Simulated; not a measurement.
**CaS (Oldhamite) under changes of volume**

One of the cells (22.979 Å³/atom); the others are scaled copies at fixed shape and fractional positions:

```
Ca S
1.0
     0.00000    2.84300    2.84300
     2.84300    0.00000    2.84300
     2.84300    2.84300    0.00000
Ca S
1 1
Direct
  0.00000 0.00000 0.00000
  0.50000 0.50000 0.50000
```

- Program: an electronic-structure code
- Functional: HSE06
- Potentials or basis: built-in PAW
- Cutoff: 420 eV (not typed: the program's choice for these potentials)
- k mesh: 6 × 6 × 6
- Occupations: fermi-dirac, width 0.05 eV
- Spin: no spin polarisation

```tsv
volume (Å³/atom)	energy over the lowest point (meV/atom)	pressure (GPa)	gap on the mesh (eV)
21.600	21.18	4.7	3.23
22.060	?	?	?
22.519	2.99	1.7	3.35
22.979	0.00	0.4	3.40
23.439	0.55	-0.8	3.45
23.898	4.31	-1.8	3.49
24.358	10.97	-2.8	3.53
```

Problem. What does the run at 22.060 Å³/atom give?

Solution. Energy over the lowest point 9.91 meV/atom; pressure 3.1 GPa; gap on the mesh 3.29 eV.

Worked out: A Birch-Murnaghan fit of order 3 (a polynomial in V^(-2/3)) to the other rows has its minimum at 23.13 Å³/atom with B0 = V·E''(V) = 60 GPa and B' = 4.1. It gives 9.90 meV/atom at 22.060 Å³/atom, against the run's 9.91, and -dE/dV = 3.1 GPa, against 3.1. A parabola through the other rows of the gap, of slope 2.86 eV per unit of ln V there, gives 3.29 eV, against the run's 3.29.

Energies are extrapolated to zero smearing.

Caveats: the PAW data sets come from PBE, with cores solved anew for the run's functional, which leaves a small shift of forces and pressure; the thresholds are loose for stress.

A mesh can miss the band edges.

Time and hardware: 7 timed runs behind this (HSE06 single point; inputs of 2 atoms) took 9.8 to 12 s of wall time each (median 11 s), on one NVIDIA H100 GPU, with 2 threads of AMD EPYC 7R13 (Zen 3). The hosts were shared, and the program was a development build.
